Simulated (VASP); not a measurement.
A run of VASP 6.6.1 is set up as follows.

INCAR

```
SYSTEM = BaO2
PREC = Accurate
ENCUT = 600
EDIFF = 1E-6
ISMEAR = 0
SIGMA = 0.03
LREAL = .FALSE.
LASPH = .TRUE.
NELM = 80
ALGO = Normal
ISIF = 3
LWAVE = .FALSE.
LCHARG = .FALSE.
GGA = PE
IVDW = 12
IBRION = 2
NSW = 90
EDIFFG = -0.01
```

The input KPOINTS:

```
regular mesh
0
G
  10 10 10
  0 0 0
```

POSCAR

```
BaO2
1.0
   -1.9008000000      1.9008000000      3.3893000000
    1.9008000000     -1.9008000000      3.3893000000
    1.9008000000      1.9008000000     -3.3893000000
Ba O
1 2
Direct
    0.0000000000      0.0000000000      0.0000000000
    0.3907000000      0.3907000000      0.0000000000
    0.6093000000      0.6093000000      0.0000000000
```

Potentials or basis: VASP PAW PBE potentials, release 64 (Ba_sv, O).

Command:

```sh
$ cat potpaw_PBE.64/Ba_sv/POTCAR potpaw_PBE.64/O/POTCAR > POTCAR
$ mpirun -np 1 vasp_std > vasp.out
```

What does it give for the band gap on the k mesh?

2.24 eV, direct.

Estimate the space group after relaxing (to 0.05 Å).

I4/mmm (No. 139).

Predict the relaxed cell.

a = 4.390 Å, b = 4.390 Å, c = 4.390 Å, α = 128.18°, β = 128.18°, γ = 76.34°.

What does it give for the dispersion energy per atom?

-0.178 eV.

Step by step:
| step | energy change (eV) | largest force (eV/Å) | pressure (GPa) | volume (Å³) |
| --- | --- | --- | --- | --- |
| 1 | 0.0000 | 0.2766 | 3.18 | 48.98 |
| 2 | 0.0008 | 0.8455 | -1.67 | 51.32 |
| 3 | -0.0134 | 0.3135 | 0.66 | 50.10 |
| 4 | -0.0174 | 0.0596 | -0.22 | 51.01 |
| 5 | -0.0177 | 0.0205 | -0.05 | 50.82 |
| 6 | -0.0179 | 0.0097 | -0.02 | 50.82 |
| 7 | -0.0180 | 0.0042 | 0.02 | 50.81 |

Caveat: spin-orbit coupling is left out, which moves the levels of the heavy elements. A k mesh can miss the band edges.

Time and hardware: the PBE+D3(BJ) cell relaxation behind this (3 atoms in its input) took 7.6 min of wall time on one MPI rank of Intel Xeon Platinum 8488C (Sapphire Rapids). The host was shared, so the time is rough.
